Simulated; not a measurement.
The system is Fe2O3 (Hematite).

```xyz
10
Lattice="2.5190 1.4543 4.5907 -2.5190 1.4543 4.5907 0.0000 -2.9087 4.5907" Properties=species:S:1:pos:R:3 pbc="T T T"
Fe    0.0000    0.0000    4.8932
Fe    0.0000    0.0000    1.9928
Fe    0.0000    0.0000    8.8788
Fe    0.0000    0.0000   11.7792
O     0.7706   -1.5740    8.0337
O    -1.7484    0.1197    8.0337
O     0.9779    1.4543    8.0337
O    -0.7706    1.5740    5.7383
O     1.7484   -0.1197    5.7383
O    -0.9779   -1.4543    5.7383
```

* Program: an electronic-structure code
* Task: relaxation of cell and atoms
* Functional: PBE
* Dispersion: D4
* Potentials or basis: built-in PAW
* Cutoff: 420 eV (not typed: the program's choice for these potentials)
* k mesh: 7 × 7 × 7
* Occupations: fermi-dirac, width 0.05 eV
* Spin: collinear spin, ferromagnetic start
* Starting moments: [3.0, 3.0, 3.0, 3.0, 0.0, 0.0, 0.0, 0.0, 0.0, 0.0] μB

At the start: volume 10.09 Å³/atom.

**Question.** Where does the relaxation end?

**Answer.** It ends after 10 steps and the volume is 8.61 Å³/atom (-14.7 %); space group R-3c (No. 167, to 0.05 Å); moment 4.00 μB per cell.

Step by step:
```csv
step,energy change (eV),largest force (eV/Å),volume (Å³)
1,0.0000,0.8256,100.91
2,-0.1540,0.6805,99.29
3,-0.1863,0.6311,93.52
4,-0.7029,0.3620,84.11
5,-0.7528,0.0328,86.45
6,-0.7550,0.0128,86.31
7,-0.7554,0.0005,86.26
8,-0.7180,0.0015,86.26
9,-0.7197,0.0010,86.05
10,-0.7185,0.0010,86.05
```

Final structure:
```yaml
crystal:
  lattice:
    - [2.37253, 1.36978, 4.41302]
    - [-2.37253, 1.36978, 4.41302]
    - [0.00000, -2.73957, 4.41302]
  atoms:
    - { symbol: Fe, position: [0.34559, 0.34559, 0.34559] }
    - { symbol: Fe, position: [0.15441, 0.15441, 0.15441] }
    - { symbol: Fe, position: [0.65441, 0.65441, 0.65441] }
    - { symbol: Fe, position: [0.84559, 0.84559, 0.84559] }
    - { symbol: O, position: [0.56372, 0.25000, 0.93628] }
    - { symbol: O, position: [0.25000, 0.93628, 0.56372] }
    - { symbol: O, position: [0.93628, 0.56372, 0.25000] }
    - { symbol: O, position: [0.43628, 0.75000, 0.06372] }
    - { symbol: O, position: [0.75000, 0.06372, 0.43628] }
    - { symbol: O, position: [0.06372, 0.43628, 0.75000] }
```

Caveat: the plane-wave basis is chosen anew once the cell has moved, so the energies of steps on either side of that aren't comparable; the pressure holds a Pulay correction of +1.0 GPa for the finite cutoff; the volume moved by -15 % from the deposited cell, more than functionals usually miss; only a ferromagnetic start was run, and an antiferromagnetic order may lie lower in energy; pairwise dispersion overbinds metals, which lowers pressure and volume.

The PBE+D4 cell relaxation behind this (10 atoms in its input) needed 3.5 min (wall time) on 4 threads of Intel Xeon at 2.7 GHz, with a peak memory of 0.86 GiB. Command: `dft run input.yaml --threads 4 --pin off --max-ram 11264MiB --backend cpu --events-out ev --progress --plain --runs-dir out`. The host was shared, and the program was a development build.
